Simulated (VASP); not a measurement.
# In11P12 (a cell with a defect) in VASP: further runs

One crystal, In11P12 (a cell with a defect), is run at these levels: PBEsol; tasks: single point.

All numbers are computed with VASP 6.6.1; they aren't measurements. Logs are shortened: lines on timing, memory, paths and dates and some standing lists are left out, and cuts for length are marked.

## 1. The structure

The cell holds a defect, 23 atoms: a = 12.449 Å, b = 8.300 Å, c = 8.300 Å, α = 60.00°, β = 60.00°, γ = 60.00°.

## 2. Single point, PBEsol, collinear spin, ferromagnetic start

INCAR reads:

```
ALGO = Normal ; EDIFF = 1E-5
ENCUT = 350 ; GGA = PS
ISIF = 2 ; ISMEAR = 0
ISPIN = 2 ; KPAR = 2
LASPH = True ; LCHARG = False
LORBIT = 11 ; LREAL = Auto
LWAVE = False ; MAGMOM = 0 0 0 0 0 0 0 0 0 0 0 0.5 0.5 0.5 0 0 0 0 0 0.5 0 0 0
NBANDS = 122 ; NELECT = 204.0
NELM = 120 ; PREC = Accurate
SIGMA = 0.03
```

KPOINTS reads:

```
k-points
0
Gamma
  2 2 2
```

POSCAR reads:

```
In11P12
1.0
    0.0000000000      8.8030500000      8.8030500000
    5.8687000000      0.0000000000      5.8687000000
    5.8687000000      5.8687000000      0.0000000000
In P
11 12
Direct
    0.0000000000      0.0000000000      0.5000000000
    0.0000000000      0.5000000000      0.0000000000
    0.0000000000      0.5000000000      0.5000000000
    0.3333330000      0.0000000000      0.0000000000
    0.3333330000      0.0000000000      0.5000000000
    0.3333330000      0.5000000000      0.0000000000
    0.3333330000      0.5000000000      0.5000000000
    0.6666670000      0.0000000000      0.0000000000
    0.6666670000      0.0000000000      0.5000000000
    0.6666670000      0.5000000000      0.0000000000
    0.6666670000      0.5000000000      0.5000000000
    0.0833333333      0.1250000000      0.1250000000
    0.0833333333      0.1250000000      0.6250000000
    0.0833333333      0.6250000000      0.1250000000
    0.0833333333      0.6250000000      0.6250000000
    0.4166663333      0.1250000000      0.1250000000
    0.4166663333      0.1250000000      0.6250000000
    0.4166663333      0.6250000000      0.1250000000
    0.4166663333      0.6250000000      0.6250000000
    0.7500003333      0.1250000000      0.1250000000
    0.7500003333      0.1250000000      0.6250000000
    0.7500003333      0.6250000000      0.1250000000
    0.7500003333      0.6250000000      0.6250000000
```

Potentials or basis: VASP PAW PBE potentials, release 64 (In_d, P).

Started as:

```console
> cat potpaw_PBE.64/In_d/POTCAR potpaw_PBE.64/P/POTCAR > POTCAR
> mpirun -np 4 vasp_std > vasp.out
```

OUTCAR:

```text
EDIFF = 1E-5
   ENCUT = 350
   GGA = PS
   ISIF = 2
   ISMEAR = 0
   ISPIN = 2
   LASPH = True
   LORBIT = 11
   LREAL = Auto
   NELECT = 204.0
   NELM = 120
   PREC = Accurate

 ion  position               nearest neighbor table
   1  0.000  0.000  0.500-  21 2.54  13 2.54  15 2.54  12 2.54
   2  0.000  0.500  0.000-  22 2.54  14 2.54  15 2.54  12 2.54
   3  0.000  0.500  0.500-  23 2.54  15 2.54  13 2.54  14 2.54
   4  0.333  0.000  0.000-  12 2.54  16 2.54  17 2.54  18 2.54
   5  0.333  0.000  0.500-  13 2.54  17 2.54  16 2.54  19 2.54
   6  0.333  0.500  0.000-  14 2.54  18 2.54  16 2.54  19 2.54
   7  0.333  0.500  0.500-  15 2.54  19 2.54  18 2.54  17 2.54
   8  0.667  0.000  0.000-  20 2.54  21 2.54  22 2.54  16 2.54
   9  0.667  0.000  0.500-  21 2.54  20 2.54  23 2.54  17 2.54
  10  0.667  0.500  0.000-  22 2.54  20 2.54  23 2.54  18 2.54
  11  0.667  0.500  0.500-  23 2.54  22 2.54  21 2.54  19 2.54
  12  0.083  0.125  0.125-   4 2.54   2 2.54   1 2.54
  13  0.083  0.125  0.625-   5 2.54   1 2.54   3 2.54
  14  0.083  0.625  0.125-   6 2.54   2 2.54   3 2.54
  15  0.083  0.625  0.625-   7 2.54   3 2.54   1 2.54   2 2.54
  16  0.417  0.125  0.125-   4 2.54   5 2.54   6 2.54   8 2.54
  17  0.417  0.125  0.625-   5 2.54   4 2.54   7 2.54   9 2.54
  18  0.417  0.625  0.125-   6 2.54   4 2.54   7 2.54  10 2.54
  19  0.417  0.625  0.625-   7 2.54   6 2.54   5 2.54  11 2.54
  20  0.750  0.125  0.125-   8 2.54   9 2.54  10 2.54
  21  0.750  0.125  0.625-   1 2.54   9 2.54   8 2.54  11 2.54
  22  0.750  0.625  0.125-   2 2.54  10 2.54   8 2.54  11 2.54
  23  0.750  0.625  0.625-   3 2.54  11 2.54  10 2.54   9 2.54

  LATTYP: Found a face centered orthorhombic cell.
 ALAT       =     8.2995951335
 B/A-ratio  =     1.7320508076
 C/A-ratio  =     2.4494897428

  Lattice vectors:

 A1 = (   0.0000000000,   8.8030500000,   8.8030500000)
 A2 = (  -5.8687000000,   2.9343500000,   8.8030500000)
 A3 = (   5.8687000000,  -0.0000000000,   5.8687000000)

Analysis of symmetry for initial positions (statically):
=====================================================================
 Subroutine PRICEL returns:
 Original cell was already a primitive cell.

 Routine SETGRP: Setting up the symmetry group for a
 face centered orthorhombic supercell.

 Subroutine GETGRP returns: Found  2 space group operations
 (whereof  2 operations were pure point group operations)
 out of a pool of  8 trial point group operations.

The static configuration has the point symmetry C_1h.

Analysis of symmetry for dynamics (positions and initial velocities):
=====================================================================
 Subroutine PRICEL returns:
 Original cell was already a primitive cell.

 Routine SETGRP: Setting up the symmetry group for a
 face centered orthorhombic supercell.

 Subroutine GETGRP returns: Found  2 space group operations
 (whereof  2 operations were pure point group operations)
 out of a pool of  8 trial point group operations.

The dynamic configuration has the point symmetry C_1h.

Analysis of structural, dynamic, and magnetic symmetry:
=====================================================================
 Subroutine PRICEL returns:
 Original cell was already a primitive cell.

 Routine SETGRP: Setting up the symmetry group for a
 face centered orthorhombic supercell.

 Subroutine GETGRP returns: Found  2 space group operations
 (whereof  2 operations were pure point group operations)
 out of a pool of  8 trial point group operations.

The overall configuration has the point symmetry C_1h.

 Subroutine INISYM returns: Found  2 space group operations
 (whereof  2 operations are pure point group operations),
 and found     1 'primitive' translations

----------------------------------------------------------------------------------------

                                     Primitive cell

  volume of cell :     606.3830

[... 94 lines left out ...]
   number of dos      NEDOS =    301   number of ions     NIONS =     23
   total plane-waves  NPLWV = 233280
   dimension x,y,z NGX =    80 NGY =   54 NGZ =   54
   dimension x,y,z NGXF=   160 NGYF=  108 NGZF=  108
   ions per type =              11  12
   NGX,Y,Z   is equivalent  to a cutoff of  10.68, 10.82, 10.82 a.u.
   NGXF,Y,Z  is equivalent  to a cutoff of  21.37, 21.63, 21.63 a.u.
 SYSTEM =  unknown system
   PREC   = accura    normal or accurate (medium, high low for compatibility)
   ISTART =      0    job   : 0-new  1-cont  2-samecut
   ICHARG =      2    charge: 1-file 2-atom 10-const
   ISPIN  =      2    spin polarized calculation?
   LNONCOLLINEAR =      F non collinear calculations
   LSORBIT =      F    spin-orbit coupling
   LASPH  =      T    aspherical Exc in radial PAW
   ENCUT  =  350.0 eV  25.72 Ry    5.07 a.u.  18.99 12.66 12.66*2*pi/ulx,y,z
   NELM   =    120;   NELMIN=  2; NELMDL= -5     # of ELM steps
   EDIFF  = 0.1E-04   stopping-criterion for ELM
   LREAL  =      T    real-space projection
   EDIFFG = 0.1E-03   stopping-criterion for IOM
   NSW    =      0    number of steps for IOM
   IBRION =     -1    ionic relax: 0-MD 1-quasi-New 2-CG
   NFREE  =      0    steps in history (QN), initial steepest desc. (CG)
   ISIF   =      2    stress and relaxation
   ISYM   =      2    0-nonsym 1-usesym 2-fastsym
   POTIM  = 0.5000    time-step for ionic-motion
   TEBEG  =    0.0;   TEEND  =   0.0 temperature during run
   PSTRESS=    0.0 pullay stress
   NELECT =     204.0000    total number of electrons
   NUPDOWN=      -1.0000    fix difference up-down
   EMIN   =  10.00;   EMAX   =-10.00  energy-range for DOS
   EFERMI =   0.00;   METHOD = LEGACY
   ISMEAR =     0;   SIGMA  =   0.03  broadening in eV -4-tet -1-fermi 0-gaus
   EFERMI_NEDOS =   21; number of points for ismear=-14 and -15
   IALGO  =     38    algorithm
   IMIX   =      4    mixing-type and parameters
     AMIX     =   0.40;   BMIX     =  1.00
     AMIX_MAG =   1.60;   BMIX_MAG =  1.00
  volume/ion in A,a.u.               =      26.36       177.92
  Fermi-wavevector in a.u.,A,eV,Ry     =   1.138595  2.151632 17.638570  1.296398
  Thomas-Fermi vector in A             =   2.275299
   LORBIT       =     11    0 simple, 1 ext, 2 COOP (PROOUT), +10 PAW based schemes
   GGA     = PS    functional components
   LHFCALC =     F    Hartree Fock is set to
   AEXX    =    0.0000 exact exchange contribution
   IVDW    =     0    specifies the selected vdW correction
   LEPSILON=     F    determine dielectric tensor
   LRPA    =     F    only Hartree local field effects (RPA)
 spin polarized calculation
 Gauss-broadening in eV      SIGMA  =   0.03
  energy-cutoff  :      350.00
  volume of cell :      606.38
 maximum number of plane-waves:      9035
 NGX is ok and might be reduce to    80
   NGX = 37   NGY = 25   NGZ = 25

 number of electron     204.0000077 magnetization       1.2570909

 Free energy of the ion-electron system (eV)
  ---------------------------------------------------
  ext. energy  EPLUGINS =         0.00000000
  ---------------------------------------------------
  free energy    TOTEN  =       -97.50376771 eV

  energy without entropy =      -97.50266281  energy(sigma->0) =      -97.50321526

 E-fermi :   4.7419     XC(G=0):  -9.2642

 val. band max:        4.7086161224   @ k =   0.5000   0.0000   0.0000
 cond. band min:       4.7716964069   @ k =   0.0000   0.0000   0.0000
 fundamental gap:      0.0630802845
 Fermi energy:         4.7418722024

 spin component 1

 k-point     1 :       0.0000    0.0000    0.0000
  band No.  band energies     occupation
      1      -9.9569      1.00000
      2      -9.9251      1.00000
      3      -9.9174      1.00000
      4      -9.8756      1.00000
      5      -9.8736      1.00000
      6      -9.8418      1.00000
[... 691 lines left out ...]
    113       8.0771      0.00000
    114       8.1209      0.00000
 Fermi energy:         4.7418722024

 spin component 2

 k-point     1 :       0.0000    0.0000    0.0000
  band No.  band energies     occupation
      1      -9.9567      1.00000
      2      -9.9244      1.00000
      3      -9.9167      1.00000
      4      -9.8757      1.00000
      5      -9.8738      1.00000
      6      -9.8398      1.00000
[... 691 lines left out ...]
    113       8.0979      0.00000
    114       8.1521      0.00000
 [bands above 114 left out]

------------------------ aborting loop because EDIFF is reached ----------------------------------------

  FORCE on cell =-STRESS in cart. coord.  units (eV):
  Direction    XX          YY          ZZ          XY          YZ          ZX
  --------------------------------------------------------------------------------------
  -------------------------------------------------------------------------------------
  Total        7.6443008      7.5039059      7.5039059      0.0550812     -0.1515967      0.0550813
  in kB       20.1976744     19.8267249     19.8267249      0.1455348     -0.4005469      0.1455352
  external PRESSURE =      19.9503747 kB  Pullay stress =       0.0000000 kB

 VOLUME and BASIS-vectors are now :
 -----------------------------------------------------------------------------
  energy-cutoff  :      350.00
  volume of cell :      606.38
      direct lattice vectors                 reciprocal lattice vectors
     0.000000000  8.803050000  8.803050000    -0.056798496  0.056798496  0.056798496
     5.868700000  0.000000000  5.868700000     0.085197744 -0.085197744  0.085197744
     5.868700000  5.868700000  0.000000000     0.085197744  0.085197744 -0.085197744

 POSITION                                       TOTAL-FORCE (eV/Angst)
 -----------------------------------------------------------------------------------
      2.93435      2.93435      0.00000        -0.010316     -0.011063      0.375115
      2.93435      0.00000      2.93435        -0.010316      0.375115     -0.011063
      5.86870      2.93435      2.93435        -0.373245      0.009593      0.009593
      0.00000      2.93435      2.93435         0.312013     -0.216230     -0.216230
      2.93435      5.86870      2.93435         0.218383     -0.316987     -0.152300
      2.93435      2.93435      5.86870         0.218383     -0.152300     -0.316987
[... 15 lines left out ...]
      4.40152      7.33588     10.27023        -0.020315     -0.074127      0.021300
      7.33587     10.27023     10.27023         0.090359      0.004026      0.004026
 -----------------------------------------------------------------------------------
    total drift:                                0.035617      0.003624      0.003623

  FREE ENERGIE OF THE ION-ELECTRON SYSTEM (eV)
  ---------------------------------------------------
  free  energy   TOTEN  =       -97.5037677069 eV

  energy  without entropy=      -97.5026628086  energy(sigma->0) =      -97.50321526

 total charge

# of ion       s       p       d       tot
------------------------------------------
    1        0.834   0.780   9.897  11.511
    2        0.834   0.780   9.897  11.511
    3        0.832   0.779   9.898  11.509
    4        0.835   0.787   9.897  11.519
    5        0.831   0.783   9.898  11.512
    6        0.831   0.783   9.898  11.512
[... 15 lines left out ...]
   22        1.025   1.493   0.000   2.518
   23        1.023   1.494   0.000   2.518
--------------------------------------------------
tot         21.597  26.146 108.882 156.626

 magnetization (x)

# of ion       s       p       d       tot
------------------------------------------
    1       -0.004   0.003   0.005   0.005
    2       -0.004   0.003   0.005   0.005
    3       -0.004   0.004   0.005   0.004
    4       -0.002   0.001   0.003   0.002
    5       -0.002  -0.001   0.003   0.000
    6       -0.002  -0.001   0.003   0.000
[... 15 lines left out ...]
   22       -0.000  -0.002   0.000  -0.002
   23       -0.000  -0.002   0.000  -0.003
--------------------------------------------------
tot          0.007   0.573   0.027   0.606
```

It took 6.1 min on 4 MPI ranks of Intel Xeon Platinum 8375C at 2.90GHz (Ice Lake), shared host; peak memory 0.53 GiB.

Results:

```yaml
Free_energy: -97.5038 eV
Largest_force: 0.540 eV/Å
Band_gap_on_the_k_mesh: none (metal or under the smearing width)
Net_moment: 1.26 μB per cell
Site_moments: In +0.01, +0.00, -0.00; P +0.17, -0.00, +0.03, +0.01, +0.00, +0.06 μB
Valence_electrons_inside_the_program's_atomic_spheres: In 11.51, 11.52; P 2.46, 2.52, 2.51, 2.47
```

Forces in eV/Å, atoms in the order of the input:
```
In  -0.010 -0.011  0.375
In  -0.010  0.375 -0.011
In  -0.373  0.010  0.010
In   0.312 -0.216 -0.216
In   0.218 -0.317 -0.152
In   0.218 -0.152 -0.317
In  -0.018 -0.053 -0.053
In   0.386  0.240  0.240
In  -0.273 -0.361  0.296
In  -0.273  0.296 -0.361
In  -0.044  0.018  0.018
P   -0.246 -0.190 -0.190
P    0.164  0.276 -0.156
P    0.164 -0.156  0.276
P    0.043 -0.028 -0.028
P   -0.221  0.074  0.074
P    0.061  0.084 -0.059
P    0.061 -0.059  0.084
P   -0.060  0.061  0.061
P   -0.149  0.159  0.159
P   -0.020  0.021 -0.074
P   -0.020 -0.074  0.021
P    0.090  0.004  0.004
```

Caveat: the k mesh is coarse (spacing up to 0.46 Å⁻¹), so the values aren't converged; the cell is charged against a uniform background, so pressure and absolute levels hang on convention; the PAW data sets were made with another functional, which shifts forces and pressure a little.

## 3. Single point, PBEsol, collinear spin, ferromagnetic start

Edit INCAR of step 2 so:

```diff
@@ -6,3 +6,3 @@
 LORBIT = 11 ; LREAL = Auto
-LWAVE = False ; MAGMOM = 0 0 0 0 0 0 0 0 0 0 0 0.5 0.5 0.5 0 0 0 0 0 0.5 0 0 0
+LWAVE = False ; MAGMOM = 0 0 0 0 0 0 0 0 0 0 0 0.1 0.1 0.1 0 0 0 0 0 0.1 0 0 0
 NBANDS = 122 ; NELECT = 204.0
```

KPOINTS is that of step 2.

POSCAR is that of step 2.

Potentials or basis: VASP PAW PBE potentials, release 64 (In_d, P).

Started as:

```console
> cat potpaw_PBE.64/In_d/POTCAR potpaw_PBE.64/P/POTCAR > POTCAR
> mpirun -np 4 vasp_std > vasp.out
```

It took 6.6 min on 4 MPI ranks of Intel Xeon Platinum 8375C at 2.90GHz (Ice Lake), shared host; peak memory 0.54 GiB.

Results (log left out):

| Item | Value |
| --- | --- |
| Free energy | -97.5038 eV |
| Largest force | 0.540 eV/Å |
| Band gap on the k mesh | none (metal or under the smearing width) |
| Net moment | 1.26 μB per cell |
| Site moments | In +0.01, +0.00, -0.00; P +0.17, -0.00, +0.03, +0.01, +0.00, +0.06 μB |
| Valence electrons inside the program's atomic spheres | In 11.51, 11.52; P 2.46, 2.52, 2.51, 2.47 |

Forces in eV/Å, atoms in the order of the input:
```
In  -0.010 -0.011  0.375
In  -0.010  0.375 -0.011
In  -0.373  0.010  0.010
In   0.312 -0.216 -0.216
In   0.218 -0.317 -0.152
In   0.218 -0.152 -0.317
In  -0.018 -0.053 -0.053
In   0.386  0.240  0.240
In  -0.273 -0.361  0.295
In  -0.273  0.295 -0.361
In  -0.044  0.018  0.018
P   -0.246 -0.190 -0.190
P    0.163  0.276 -0.156
P    0.163 -0.156  0.276
P    0.043 -0.028 -0.028
P   -0.221  0.074  0.074
P    0.061  0.084 -0.059
P    0.061 -0.059  0.084
P   -0.060  0.061  0.061
P   -0.149  0.160  0.160
P   -0.020  0.021 -0.074
P   -0.020 -0.074  0.021
P    0.090  0.004  0.004
```

Levels at points of the mesh, in eV from the Fermi level:
Spin up:
| k point | band 100 | band 101 | band 102 | band 103 | band 104 | band 105 | band 106 | band 107 |
| --- | --- | --- | --- | --- | --- | --- | --- | --- |
| (0.00, 0.00, 0.00) | -0.55 | 0.03 | 0.04 | 0.08 | 0.47 | 1.21 | 1.24 | 1.30 |
| (0.50, 0.00, 0.00) | -0.50 | -0.49 | -0.05 | -0.03 | 1.14 | 1.23 | 1.43 | 1.53 |
| (0.00, 0.50, 0.00) | -0.84 | -0.82 | -0.19 | -0.12 | 1.39 | 1.74 | 2.13 | 2.16 |
| (0.50, 0.00, 0.50) | -1.05 | -0.90 | -0.43 | -0.22 | 2.12 | 2.16 | 2.29 | 2.37 |
| (0.00, 0.50, 0.50) | -1.12 | -0.79 | -0.29 | -0.17 | 1.82 | 1.96 | 2.12 | 2.23 |
| (0.50, 0.50, 0.50) | -0.96 | -0.80 | -0.31 | -0.25 | 1.93 | 2.03 | 2.18 | 2.31 |
Spin down:
```csv
k point,band 99,band 100,band 101,band 102,band 103,band 104
"(0.00, 0.00, 0.00)",-0.47,-0.46,0.18,0.42,0.43,0.51
"(0.50, 0.00, 0.00)",-0.50,-0.48,-0.47,0.37,0.38,1.15
"(0.00, 0.50, 0.00)",-0.80,-0.78,-0.61,0.07,0.25,1.42
"(0.50, 0.00, 0.50)",-1.02,-0.86,-0.74,-0.22,0.21,2.13
"(0.00, 0.50, 0.50)",-0.97,-0.89,-0.74,-0.04,0.25,1.85
"(0.50, 0.50, 0.50)",-0.91,-0.72,-0.64,-0.15,0.19,1.96
```

Caveat: the k mesh is coarse (spacing up to 0.46 Å⁻¹), so the values aren't converged; the cell is charged against a uniform background, so pressure and absolute levels hang on convention; the PAW data sets were made with another functional, which shifts forces and pressure a little.

## 4. Single point, PBEsol

INCAR reads:

```
ALGO = Normal ; EDIFF = 1E-5
ENCUT = 350 ; GGA = PS
ISIF = 2 ; ISMEAR = 0
KPAR = 2 ; LASPH = True
LCHARG = False ; LORBIT = 11
LREAL = Auto ; LWAVE = False
NBANDS = 118 ; NELECT = 204.0
NELM = 120 ; PREC = Accurate
SIGMA = 0.03
```

KPOINTS is that of step 3.

POSCAR is that of step 3.

Started as:

```console
> cat potpaw_PBE.64/In_d/POTCAR potpaw_PBE.64/P/POTCAR > POTCAR
> mpirun -np 4 vasp_std > vasp.out
```

It took 3.4 min on 4 MPI ranks of Intel Xeon Platinum 8375C at 2.90GHz (Ice Lake), shared host; peak memory 0.39 GiB.

It converged, with:

- Free energy: -97.4543 eV
- Largest force: 0.579 eV/Å
- Band gap on the k mesh: none (metal or under the smearing width)
- Valence electrons inside the program's atomic spheres: In 11.51, 11.52; P 2.46, 2.52, 2.51, 2.47

Forces on the atoms (eV/Å):
```
In  -0.003 -0.032  0.373
In  -0.003  0.373 -0.032
In  -0.372 -0.003 -0.003
In   0.279 -0.233 -0.233
In   0.225 -0.342 -0.157
In   0.225 -0.157 -0.342
In  -0.032 -0.043 -0.043
In   0.381  0.235  0.235
In  -0.281 -0.399  0.312
In  -0.281  0.312 -0.399
In  -0.049  0.022  0.022
P   -0.225 -0.188 -0.188
P    0.140  0.346 -0.181
P    0.140 -0.181  0.346
P    0.051 -0.034 -0.034
P   -0.234  0.084  0.084
P    0.083  0.095 -0.077
P    0.083 -0.077  0.095
P   -0.064  0.061  0.061
P   -0.113  0.189  0.189
P   -0.018  0.030 -0.067
P   -0.018 -0.067  0.030
P    0.087  0.007  0.007
```

Levels at points of the mesh, in eV from the Fermi level:
```csv
k point,band 100,band 101,band 102,band 103,band 104,band 105
"(0.00, 0.00, 0.00)",-0.49,0.12,0.22,0.22,0.49,1.23
"(0.50, 0.00, 0.00)",-0.47,-0.47,0.14,0.15,1.15,1.24
"(0.00, 0.50, 0.00)",-0.80,-0.76,-0.03,0.02,1.40,1.76
"(0.50, 0.00, 0.50)",-0.89,-0.87,-0.30,-0.03,2.13,2.17
"(0.00, 0.50, 0.50)",-1.02,-0.77,-0.16,0.03,1.84,1.97
"(0.50, 0.50, 0.50)",-0.87,-0.76,-0.20,-0.03,1.95,2.05
```

Caveat: the k mesh is coarse (spacing up to 0.46 Å⁻¹), so the values aren't converged; the cell is charged against a uniform background, so pressure and absolute levels hang on convention; the PAW data sets were made with another functional, which shifts forces and pressure a little.

[end of part 1 of 2]
